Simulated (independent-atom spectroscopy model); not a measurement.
Microprobe k-ratios of SrAl₂S₄

Material: SrAl₂S₄, density 2.707 g/cm³ (from a DFT-relaxed cell). k-ratios are calculated against notional pure-element standards by Monte Carlo with 8000 tracks; absorption is included, secondary fluorescence is not, and H to Be give no line.

Beam 20 keV at normal incidence, take-off angle 40°.

```tsv
line	mass share (%)	k-ratio	k / mass fraction	escaping fraction	mean depth (nm)
Sr Lα	32.5	0.261	0.80	0.64	1100
Al Kα	20.0	0.170	0.85	0.67	1100
S Kα	47.5	0.326	0.69	0.58	1100
```

Run: 1.1 s of CPU time on 1 thread of Intel(R) Xeon(R) Processor @ 2.60GHz (shared host), peak memory 0.87 GiB. The time includes the standards where they had not yet been cached.
